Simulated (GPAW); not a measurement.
Crystal: Ti3Nb.

```
Nb Ti
1.0
     4.13343    0.00000    0.00000
     0.00000    4.13343    0.00000
     0.00000    0.00000    4.13343
Nb Ti
1 3
Direct
  0.00000 0.00000 0.00000
  0.50000 0.50000 0.00000
  0.50000 0.00000 0.50000
  0.00000 0.50000 0.50000
```

The cell comes from a database or a generator and needn't be the stable form of this composition.

* Program: GPAW 26.7.0
* Task: relaxation of cell and atoms
* Functional: PBEsol
* Dispersion: D3
* Potentials or basis: PAW data sets generated in the run's folder for this functional
* Cutoff: 600 eV
* Basis: pw
* k mesh: 7 × 7 × 7
* Occupations: fermi-dirac, width 0.05 eV
* Spin: no spin polarisation

At the start: pressure -9.5 GPa; volume 17.66 Å³/atom.

How do energy, volume and symmetry change on relaxing?

Over 4 steps the energy falls by 39.0 meV/atom and the volume is 16.26 Å³/atom (-7.9 %); space group Pm-3m (No. 221, to 0.05 Å).

Step by step:
```
step  energy change (eV)  largest force (eV/Å)  pressure (GPa)  volume (Å³)
   1              0.0000                0.0000           -9.47        70.62
   2             -0.0409                0.0000           -8.34        69.84
   3             -0.1545                0.0000            0.60        64.74
   4             -0.1561                0.0000           -0.03        65.04
```

Final structure:
```cif
data_structure
_symmetry_space_group_name_H-M 'P 1'
_symmetry_Int_Tables_number 1
_cell_length_a 4.0216
_cell_length_b 4.0216
_cell_length_c 4.0216
_cell_angle_alpha 90.000
_cell_angle_beta 90.000
_cell_angle_gamma 90.000
_cell_volume 65.04
loop_
_atom_site_label
_atom_site_type_symbol
_atom_site_fract_x
_atom_site_fract_y
_atom_site_fract_z
_atom_site_occupancy
Nb1 Nb 0.00000 0.00000 0.00000 1
Ti1 Ti 0.50000 0.50000 0.00000 1
Ti2 Ti 0.50000 0.00000 0.50000 1
Ti3 Ti 0.00000 0.50000 0.50000 1
```

Caveat: the real-space grid changes only in steps as the cell moves; pairwise dispersion overbinds metals, which lowers pressure and volume.

Run time: the PBEsol+D3 cell relaxation behind this (4 atoms in its input) needed 2.8 min of wall time on one thread of Arm Neoverse V1. The host was shared, so the time is rough.
